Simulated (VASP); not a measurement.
A run of VASP 6.6.1 is set up as follows.

Contents of INCAR:

```
SYSTEM = Zn7Sn8P16
PREC = Accurate ; ENCUT = 520
EDIFF = 1E-7 ; ISMEAR = 0
SIGMA = 0.02 ; LREAL = Auto
LASPH = .True. ; NELM = 150
ALGO = Fast ; ISIF = 2
LWAVE = .False. ; LCHARG = .True.
ISPIN = 2 ; MAGMOM = 0 0 0 0 0 0 0 0 0 0 0 0 0 0 0 0 0 0 0 0 0.75 0 0.75 0.75 0 0 0 0.75 0 0 0
LORBIT = 11 ; GGA = PE
LELF = .True. ; LVHAR = .True.
NELECT = 277.0 ; NBANDS = 163
```

The input KPOINTS:

```
Automatic mesh
0
Gamma
  2 2 2
  0.5 0.5 0.5
```

File POSCAR:

```
Zn7Sn8P16
1.0
    0.0000000000      8.0841933796      5.6818887877
    0.0000000000     -8.0841933796      5.6818887877
    8.0841933796      0.0000000000     -5.6818887877
Zn Sn P
7 8 16
Direct
    0.5059915661      0.4987216038      0.0000000000
   -0.0012783962      0.0059915661      0.0000000000
    0.2500000000      0.7500000000      0.0000000000
    0.5012783962      0.0012783962      0.5072699623
    0.7500000000      0.7500000000      0.5000000000
    0.2500000000      0.2500000000      0.5000000000
   -0.0059915661      0.4940084339      0.4927300377
    0.7499102840      0.0061108159      0.2514156569
    0.5061108160      0.2499102840      0.2514156569
   -0.0061108160      0.7453048409      0.2437994680
    0.2453048409      0.4938891840      0.2437994680
    0.4984946271      0.7546951591      0.7485843431
    0.7500897160      0.5015053729      0.7562005320
    0.2546951591     -0.0015053729      0.7485843431
    0.0015053729      0.2500897160      0.7562005320
    0.7386769408      0.9891388057      0.5015269813
    0.4891388057      0.2386769408      0.5015269813
    0.9876118244      0.7371499595      0.4984730187
    0.2371499595      0.4876118244      0.4984730187
    0.4902036303      0.7381739515      0.0000000000
    0.7413770882      0.4738222635      0.0000000000
    0.2381739515      0.9902036303      0.0000000000
    0.9738222635      0.2413770882      0.0000000000
    0.7586229118      0.2586229118      0.2324451754
    0.5123881756      0.5108611943      0.2495381351
    0.0108611943      0.0123881756      0.2495381351
    0.2618260485      0.7618260485      0.2520296788
    0.5261777365      0.0261777365      0.7675548247
    0.7613230592      0.7628500405      0.7504618649
    0.2628500405      0.2613230592      0.7504618649
    0.0097963697      0.5097963697      0.7479703212
```

Potentials or basis: VASP PAW PBE potentials, release 64 (Zn, Sn_d, P).

The run is started by

```bash
$ cat potpaw_PBE.64/Zn/POTCAR potpaw_PBE.64/Sn_d/POTCAR potpaw_PBE.64/P/POTCAR > POTCAR
$ mpirun -np 1 vasp_std > vasp.out
```

(1) Predict the net moment.

(2) Estimate the site moments.

(3) What does it give for the largest force?

Results:

(1) 1.00 μB per cell.

(2) Zn +0.01, +0.00; Sn +0.00; P +0.01, +0.02, +0.07 μB.

(3) 0.042 eV/Å.

Caveat: the k mesh is coarse (spacing up to 0.39 Å⁻¹), so the values aren't converged; the cell carries a net charge on a neutralising background, which shifts energy and pressure.

The PBE single point behind this (31 atoms in its input) took 23 min (wall time) on one MPI rank of AMD EPYC 9R45 (Zen 5). The host was shared, so the time is rough.
